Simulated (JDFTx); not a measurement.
# GaAs (P6_3mc) in JDFTx: reference runs

Aim: a first look at GaAs with PBE, on the cell as given.

Everything below comes from runs of JDFTx 1.7.0 (patched build). Logs are shortened: lines on timing, memory, paths and dates and some standing lists are left out, and cuts for length are marked. The log counts tension as positive stress, the text compression.

## 1. Starting point

It takes space group P6_3mc (No. 186, hexagonal). Conventional cell: a = 3.994 Å, b = 3.994 Å, c = 6.586 Å, α = 90.00°, β = 90.00°, γ = 120.00°. As (site symmetry 3m) is surrounded by 4 Ga at 2.45 to 2.46 Å. Ga (site symmetry 3m) is surrounded by 4 As at 2.45 to 2.46 Å.

Measurements of this composition are mostly on another form, of space group No. 216.

## 2. Single point, PBE

The input, GaAs.in:

```
lattice \
    7.5467921916    -3.7733960958     0.0000000000 \
    0.0000000000     6.5357137549     0.0000000000 \
    0.0000000000     0.0000000000    12.4459425960
coords-type Lattice
ion As     0.6666666667     0.3333333333     0.8740159000 1
ion As     0.3333333333     0.6666666667     0.3740159000 1
ion Ga     0.6666666667     0.3333333333     0.4999841000 1
ion Ga     0.3333333333     0.6666666667     0.9999841000 1

ion-species pseudo/As.upf
ion-species pseudo/Ga.upf
elec-cutoff 42 336
elec-ex-corr gga-PBE
kpoint-folding 8 8 4
elec-smearing Fermi 0.0018374661
elec-n-bands 37
electronic-SCF nIterations 100 energyDiffThreshold 1e-09
electronic-minimize nIterations 30 energyDiffThreshold 1e-7
converge-empty-states yes
forces-output-coords Cartesian

dump-name run.$VAR
dump End Ecomponents EigStats BandEigs Kpoints Forces Stress
```

Potentials or basis: PseudoDojo-SR-PBE-0.5-standard.

Launch:

```
$ jdftx -c 1 -i GaAs.in -o GaAs.out
```

Log:

```text
*************** JDFTx 1.7.0 (patched build) ***************

Input parsed successfully to the following command list (including defaults):
[... the input with its defaults ...]

---------- Setting up symmetries ----------

Found 24 point-group symmetries of the bravais lattice
Found 12 space-group symmetries with basis
Applied RMS atom displacement 4.35714e-10 bohrs to make symmetries exact.

---------- Initializing the Grid ----------
R =
[      7.54679      -3.7734            0  ]
[            0      6.53571            0  ]
[            0            0      12.4459  ]
unit cell volume = 613.88
G =
[   0.832564   0.480681         -0  ]
[          0   0.961362          0  ]
[          0         -0   0.504838  ]
Minimum fftbox size, Smin = [  64  64  104  ]
Chosen fftbox size, S = [  64  64  108  ]

---------- Initializing tighter grid for wavefunction operations ----------
R =
[      7.54679      -3.7734            0  ]
[            0      6.53571            0  ]
[            0            0      12.4459  ]
unit cell volume = 613.88
G =
[   0.832564   0.480681         -0  ]
[          0   0.961362          0  ]
[          0         -0   0.504838  ]
Minimum fftbox size, Smin = [  48  48  76  ]
Chosen fftbox size, S = [  48  48  80  ]

---------- Exchange Correlation functional ----------
Initalized PBE GGA exchange.
Initalized PBE GGA correlation.

---------- Setting up pseudopotentials ----------
Width of ionic core gaussian charges (only for fluid interactions / plotting) set to 0

Reading pseudopotential file 'pseudo/As.upf':
  'As' pseudopotential, 'PBE' functional
  Generated using ONCVPSP code by D. R. Hamann
  15 valence electrons, 3 orbitals, 6 projectors, 1001 radial grid points, with lMax = 2
    3D    l: 2   occupation: 10.0   eigenvalue: -1.493697
    4S    l: 0   occupation:  2.0   eigenvalue: -0.532653
    4P    l: 1   occupation:  3.0   eigenvalue: -0.190913
  Core radius for overlap checks: 1.74 bohrs.

Reading pseudopotential file 'pseudo/Ga.upf':
  'Ga' pseudopotential, 'PBE' functional
  Generated using ONCVPSP code by D. R. Hamann
  13 valence electrons, 3 orbitals, 6 projectors, 1001 radial grid points, with lMax = 2
    3D    l: 2   occupation: 10.0   eigenvalue: -0.703915
    4S    l: 0   occupation:  2.0   eigenvalue: -0.328859
    4P    l: 1   occupation:  1.0   eigenvalue: -0.094784
  Core radius for overlap checks: 1.84 bohrs.

Initialized 2 species with 4 total atoms.

Folded 1 k-points by 8x8x4 to 256 k-points.

---------- Setting up k-points, bands, fillings ----------
Adding inversion symmetry to k-mesh for non-inversion-symmetric unit cell.
Reduced to 30 k-points under symmetry.
Computing the number of bands and number of electrons
Calculating initial fillings.
nElectrons:  56.000000   nBands: 37   nStates: 30

----- Setting up reduced wavefunction bases (one per k-point) -----
average nbasis = 7979.301 , ideal nbasis = 7980.887

---------- Setting up ewald sum ----------
Optimum gaussian width for ewald sums = 2.691087 bohr.
Real space sum over 1089 unit cells with max indices [  5  5  4  ]
Reciprocal space sum over 2873 terms with max indices [  6  6  8  ]

---------- Allocating electronic variables ----------
Initializing wave functions:  linear combination of atomic orbitals
Note: number of bands (37) exceeds available atomic orbitals (36)
As pseudo-atom occupations:   s ( 2 )  p ( 3 )  d ( 10 )
Ga pseudo-atom occupations:   s ( 2 )  p ( 1 )  d ( 10 )
	FillingsUpdate:  mu: +0.343152227  nElectrons: 56.000000
LCAOMinimize: Iter:   0  F: -326.0760178149483863  |grad|_K:  9.503e-04  alpha:  1.000e+00
	FillingsUpdate:  mu: +0.336388849  nElectrons: 56.000000
LCAOMinimize: Iter:   1  F: -326.0857113428428420  |grad|_K:  2.223e-05  alpha:  5.116e-01  linmin: -1.082e-01  cgtest:  4.255e-01
LCAOMinimize: Encountered beta<0, resetting CG.
	FillingsUpdate:  mu: +0.336411222  nElectrons: 56.000000
LCAOMinimize: Iter:   2  F: -326.0857197603290274  |grad|_K:  5.674e-06  alpha:  8.284e-01  linmin: -9.347e-04  cgtest:  1.813e-02
	FillingsUpdate:  mu: +0.336463417  nElectrons: 56.000000
LCAOMinimize: Iter:   3  F: -326.0857201461403747  |grad|_K:  4.140e-07  alpha:  5.817e-01  linmin: -2.853e-05  cgtest: -6.121e-02
	FillingsUpdate:  mu: +0.336462776  nElectrons: 56.000000
LCAOMinimize: Iter:   4  F: -326.0857201492452191  |grad|_K:  5.780e-08  alpha:  8.836e-01  linmin:  1.388e-03  cgtest: -2.422e-02
LCAOMinimize: Converged (|Delta F|<1.000000e-06 for 2 iters).

-------- Electronic minimization -----------
Will mix electronic density at each iteration.
	FillingsUpdate:  mu: +0.336462776  nElectrons: 56.000000
	FillingsUpdate:  mu: +0.324643071  nElectrons: 56.000000
SCF: Cycle:  0   F: -326.171826918962722   dF: -8.611e-02   |Residual|: 6.593e-02   |deigs|: 6.372e-02
	FillingsUpdate:  mu: +0.327052490  nElectrons: 56.000000
SCF: Cycle:  1   F: -326.174103277112863   dF: -2.276e-03   |Residual|: 3.786e-02   |deigs|: 5.799e-03
	FillingsUpdate:  mu: +0.331545695  nElectrons: 56.000000
SCF: Cycle:  2   F: -326.174511923719194   dF: -4.086e-04   |Residual|: 6.270e-03   |deigs|: 5.207e-03
	FillingsUpdate:  mu: +0.332071039  nElectrons: 56.000000
SCF: Cycle:  3   F: -326.174543506728753   dF: -3.158e-05   |Residual|: 2.919e-03   |deigs|: 1.320e-03
	FillingsUpdate:  mu: +0.332746929  nElectrons: 56.000000
SCF: Cycle:  4   F: -326.174551058301915   dF: -7.552e-06   |Residual|: 1.124e-03   |deigs|: 8.331e-04
	FillingsUpdate:  mu: +0.332663106  nElectrons: 56.000000
SCF: Cycle:  5   F: -326.174552411964385   dF: -1.354e-06   |Residual|: 3.785e-04   |deigs|: 1.908e-04
	FillingsUpdate:  mu: +0.332742465  nElectrons: 56.000000
SCF: Cycle:  6   F: -326.174552838636430   dF: -4.267e-07   |Residual|: 1.106e-04   |deigs|: 8.893e-05
	FillingsUpdate:  mu: +0.332745114  nElectrons: 56.000000
SCF: Cycle:  7   F: -326.174552954884348   dF: -1.162e-07   |Residual|: 4.728e-05   |deigs|: 4.667e-05
	FillingsUpdate:  mu: +0.332751139  nElectrons: 56.000000
SCF: Cycle:  8   F: -326.174552998335116   dF: -4.345e-08   |Residual|: 1.787e-05   |deigs|: 4.132e-05
	FillingsUpdate:  mu: +0.332750221  nElectrons: 56.000000
SCF: Cycle:  9   F: -326.174553013843877   dF: -1.551e-08   |Residual|: 1.112e-05   |deigs|: 3.667e-05
	FillingsUpdate:  mu: +0.332750007  nElectrons: 56.000000
SCF: Cycle: 10   F: -326.174553020734209   dF: -6.890e-09   |Residual|: 5.006e-06   |deigs|: 3.469e-05
	FillingsUpdate:  mu: +0.332749690  nElectrons: 56.000000
SCF: Cycle: 11   F: -326.174553023355315   dF: -2.621e-09   |Residual|: 9.045e-07   |deigs|: 3.048e-05
	FillingsUpdate:  mu: +0.332749664  nElectrons: 56.000000
SCF: Cycle: 12   F: -326.174553024480474   dF: -1.125e-09   |Residual|: 1.051e-06   |deigs|: 2.798e-05
	FillingsUpdate:  mu: +0.332749617  nElectrons: 56.000000
SCF: Cycle: 13   F: -326.174553024949034   dF: -4.686e-10   |Residual|: 8.465e-07   |deigs|: 2.408e-05
	FillingsUpdate:  mu: +0.332749606  nElectrons: 56.000000
SCF: Cycle: 14   F: -326.174553025153955   dF: -2.049e-10   |Residual|: 7.554e-07   |deigs|: 2.159e-05
SCF: Converged (|Delta E|<1.000000e-09 for 2 iters).

Setting wave functions to eigenvectors of Hamiltonian
Converging empty states (this may take a while):
EmptyStates: None of the convergence criteria satisfied.
|deigs|: 3.827e-04

# Stress tensor in Cartesian coordinates [Eh/a0^3]:
[ -9.81532e-05            0            0  ]
[            0 -9.81532e-05            0  ]
[            0            0  -9.4004e-05  ]

# Ionic positions in lattice coordinates:
ion As   0.666666666666667   0.333333333333333   0.874015900000000 1
ion As   0.333333333333333   0.666666666666667   0.374015900000000 1
ion Ga   0.666666666666667   0.333333333333333   0.499984100000000 1
ion Ga   0.333333333333333   0.666666666666667   0.999984100000000 1

# Forces in Cartesian coordinates:
force As   0.000000000000000  -0.000000000000000  -0.000304475365591 1
force As  -0.000000000000000   0.000000000000000  -0.000304475365591 1
force Ga   0.000000000000000   0.000000000000000   0.000294887252669 1
force Ga  -0.000000000000000  -0.000000000000000   0.000294887252669 1

# Energy components:
   Eewald =     -197.6432457547521437
       EH =      115.2573138134320487
     Eloc =     -290.1541048186371654
      Enl =     -180.9578313533746439
      Exc =      -89.4357515708431094
 Exc_core =       38.9532898041605122
       KE =      277.8057791125317522
-------------------------------------
     Etot =     -326.1745507674827991
       TS =        0.0000022576711805
-------------------------------------
        F =     -326.1745530251539549

IonicMinimize: Iter:   0  F: -326.174553025153955  |grad|_K:  1.730e-04
IonicMinimize: None of the convergence criteria satisfied after 0 iterations.

#--- Lowdin population analysis ---
# oxidation-state As -0.027 -0.027
# oxidation-state Ga +0.066 +0.066

Dumping 'run.eigStats' ...
	eMin: -0.973822 at state 0 ( [ +0.000000 +0.000000 +0.000000 ] spin 0 )
	HOMO: +0.323433 at state 0 ( [ +0.000000 +0.000000 +0.000000 ] spin 0 )
	mu  : +0.332750
	LUMO: +0.340664 at state 0 ( [ +0.000000 +0.000000 +0.000000 ] spin 0 )
	eMax: +0.722305 at state 14 ( [ +0.000000 +0.500000 +0.500000 ] spin 0 )
	HOMO-LUMO gap: +0.017231
	Optical gap  : +0.017231 at state 0 ( [ +0.000000 +0.000000 +0.000000 ] spin 0 )
WARNING: the last solve of the electrons (or of bands or displaced states from it) ended unconverged.
Done!
```

Wall time 9 min (1 thread of Arm Neoverse V1, shared host); peak memory 0.49 GiB.

What came out:

| Property | Result |
| --- | --- |
| Free energy | -8875.6617 eV |
| Pressure | 2.8 GPa |
| Largest force | 0.016 eV/Å |
| Band gap on the k mesh | 0.47 eV, direct |

Forces in eV/Å, atoms in the order of the input:
```
As   0.000  0.000 -0.016
As   0.000  0.000 -0.016
Ga   0.000  0.000  0.015
Ga   0.000  0.000  0.015
```

Caveat: the empty levels aren't tightly converged. A k mesh can miss the band edges.
